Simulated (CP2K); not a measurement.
**Fitting the LDA energy curve of BePd**

It takes space group Pm-3m (No. 221, cubic). The conventional cell has a = 2.813 Å, b = 2.813 Å, c = 2.813 Å, α = 90.00°, β = 90.00°, γ = 90.00°. Pd (site symmetry m-3m) has 8 Be at 2.44 Å as nearest neighbours. Be (site symmetry m-3m) is surrounded by 8 Pd at 2.44 Å.

The cell was scaled at fixed shape and fractions and run with CP2K, GTH_POTENTIALS Pd GTH-PADE-q18, Be GTH-PADE-q4; TZVP-MOLOPT-PBE-GTH basis; LDA, k mesh 9 × 9 × 9 on the cell of 2 atoms, fermi-dirac occupations of 0.0259 eV, no spin polarisation, no spin-orbit coupling. Energies are those that the program minimises, any entropy of the smearing included. For a metal such a mesh isn't converged to the digits shown.

| V (Å³/atom) | energy over the lowest row (meV/atom) |
| --- | --- |
| 10.4618 | 1.18 |
| 10.6844 | 0.00 |
| 10.9070 | 4.80 |
| 11.1296 | 14.90 |
| 11.3522 | ? |
| 11.5748 | 48.81 |
| 11.7974 | 71.59 |

Fit the third-order Birch-Murnaghan form, give V0, B0 and B′, and predict the energy left open.

With y = (V0/V)^(2/3), E = E0 + (9 V0 B0/16) [(y - 1)³ B′ + (y - 1)² (6 - 4y)]. Least squares through the rows shown give V0 = 10.6140 Å³/atom, E0 = -0.31 meV, B0 = 212.7 GPa (1 eV/Å³ = 160.218 GPa) and B′ = 4.60, with a largest miss of 0.01 meV. At V = 11.3522 the form with these constants gives 29.75 meV; the run gave 29.75 meV an atom.

Run time: the LDA equation of state behind this (2 atoms in its input) took 5.7 min on one thread of Arm Neoverse V1. The host was shared, so the time is rough.
